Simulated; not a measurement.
# A run on Li$_{3}$Hg that went wrong

Intended: Li$_{3}$Hg, PBE, plane waves and PAW. The input:

```yaml
crystal:
  lattice:
    - [0.0, 1.7359651485, 1.7359651485]
    - [1.7359651485, 0.0, 1.7359651485]
    - [1.7359651485, 1.7359651485, 0.0]
  atoms:
    - { symbol: Li, position: [0.25, 0.25, 0.25] }
    - { symbol: Li, position: [0.75, 0.75, 0.75] }
    - { symbol: Li, position: [0.5, 0.5, 0.5] }
    - { symbol: Hg, position: [0.0, 0.0, 0.0] }
basis:
  ecutwfc: 420
kpoints:
  mp_grid: { grid: [12, 12, 12] }
hamiltonian:
  xc: pbe
scf:
  occupations: { method: gaussian, width: 0.1 }
output:
  forces: true
  stress: true
  eigenvalues: true
```

Output, shortened (HF is the Harris–Foulkes energy, dr2 the density residual in eV):

```text
Pseudopotential: Li, paw, valence charge 3, recommended cutoff 420 eV (normal)
Pseudopotential: Hg, paw, valence charge 20, recommended cutoff 420 eV (normal)
Crystal: 4 atoms, lattice volume = 10.463 Å³
Basis set: ecut = 420 eV, 181 PW (Γ), exchange–correlation on 36×36×36 points (8 copies of the dense FFT grid, shifted against one another)
Bands: 19, of which v1, the nominal top of the filled ones, is band 15 counted from 1 (14 counted from 0)
Symmetry: 48 space group operations
Space group: Fm-3m (ITA 225), of the structure as read, at distance tolerance 2.2e-5 Å
k-points: 72 of 1728
Initial density: superposition of atomic densities, corrected by the library's trained network
SCF iter   1: HF=-14337.568822 eV  Δρ=1.67e-1  dr2=1.55e0
SCF iter   2: HF=-14337.248094 eV  Δρ=9.92e-2  dr2=5.93e-1
SCF iter   3: HF=-14337.173959 eV  Δρ=4.31e-3  dr2=6.50e-4
SCF iter   4: HF=-14337.175422 eV  Δρ=2.37e-3  dr2=4.01e-4
SCF iter   5: HF=-14337.175435 eV  Δρ=6.85e-4  dr2=3.19e-5
SCF iter   6: HF=-14337.175418 eV  Δρ=1.13e-4  dr2=7.39e-7
SCF iter   7: F=-14337.175419 eV  HF=-14337.175419 eV  Δρ=1.42e-5  dr2=1.02e-8
SCF 1 converged in 7 iterations: F = -14337.175419 eV  dr2 = 1.02e-8
SCF converged after 7 iterations
Free energy (F): -14337.175419 eV
E sigma→0 (E₀):  -14337.174231 eV
Entropy (-TS):   -0.002377 eV (-0.594 meV/atom)
Fermi energy:    58.143203 eV
--- Forces (eV/Å), atoms counted from 1 ---
  atom   1  Li     0.00000000     0.00000000     0.00000000
  atom   2  Li    -0.00000000     0.00000000     0.00000000
  atom   3  Li     0.00000000    -0.00000000     0.00000000
  atom   4  Hg    -0.00000000     0.00000000     0.00000000
--- Stress (GPa, compression-positive) ---
     2567.260973      -0.000000      -0.000000
       -0.000000    2567.260973       0.000000
       -0.000000      -0.000000    2567.260973
  P = ⅓ Tr σ = 2567.2610 GPa (25672.610 kbar)
```

**Question.** The run finished without an error. What is wrong all the same?

**Answer.** The fault is lattice vectors converted from bohr twice. Every length is 0.529 of its true value, so the cell is crushed to 15 % of its volume. The cure is the vectors in angstrom.

The change to the input:

```diff
 crystal:
   lattice:
-    - [0.0, 1.7359651485, 1.7359651485]
-    - [1.7359651485, 0.0, 1.7359651485]
-    - [1.7359651485, 1.7359651485, 0.0]
+    - [0.0, 3.2805, 3.2805]
+    - [3.2805, 0.0, 3.2805]
+    - [3.2805, 3.2805, 0.0]
```

Result of the mended run: a pressure of -0.21 GPa, no gap. The faulty run's energy lay 22.87 eV per atom higher.

Of two timed runs behind this (PBE single point; inputs of 4 atoms), the shorter needed 1.3 s of wall time and the longer 3.5 s, on 2 threads (processor not recorded). The program was a development build.
